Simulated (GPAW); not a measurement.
## GaP in GPAW: the effect of target pressure

The system is GaP.

```
CELL_PARAMETERS angstrom
0.00000 2.72525 2.72525
2.72525 0.00000 2.72525
2.72525 2.72525 0.00000
ATOMIC_POSITIONS crystal
Ga 0.00000 0.00000 0.00000
P 0.75000 0.75000 0.75000
```

Alike in all runs:

| Property | Result |
| --- | --- |
| Program | GPAW 26.7.0 |
| Task | relaxation of cell and atoms |
| Functional | PBEsol |
| Potentials or basis | PAW data sets generated in the run's folder for this functional |
| Cutoff | 600 eV |
| Basis | pw |
| k mesh | 8 × 8 × 8 |
| Occupations | fermi-dirac, width 0.05 eV |
| Spin | no spin polarisation |

Each run relaxes the cell or the atoms first.

```tsv
target pressure	target pressure	relaxed volume (Å³/atom)	gap on the mesh (eV)
0 GPa	-	20.58	1.56
2 GPa	2 GPa	20.14	1.52
5 GPa	5 GPa	19.54	1.45
10 GPa	10 GPa	18.77	1.36
20 GPa	20 GPa	17.55	1.19
30 GPa	30 GPa	?	?
```

Question: What does the run with target pressure 30 GPa give?

Answer: Relaxed volume 16.64 Å³/atom; gap on the mesh 1.05 eV.

Worked out: In Murnaghan's law V^(-B') rises as a straight line in P. The other rows fit best with B' = 4.3, V0 = 20.58 Å³/atom and B0 = 88 GPa, which gives 16.67 Å³/atom at 30 GPa, against the run's 16.64. A parabola through the other rows of the gap on the mesh, of slope -0.0114 eV per GPa there, extrapolates to 1.06 eV, against the run's 1.05.

Caveats: the data sets keep Ga 3d, Li 1s and Be 1s frozen, and some such compounds lay over 1.5 % in volume off other programs; the real-space grid changes only in steps as the cell moves; the volume moved by over 15 % at a fixed basis, so the end points are rough (some runs).

A k mesh can miss the band edges.

Runs at the PBE level aren't shown here.

Cost: 6 timed runs behind this (PBEsol cell relaxation; inputs of 2 atoms) took 29 to 47 s of wall time each (median 36 s), on one thread of Arm Neoverse V1. The hosts were shared with other jobs, which can slow a run.
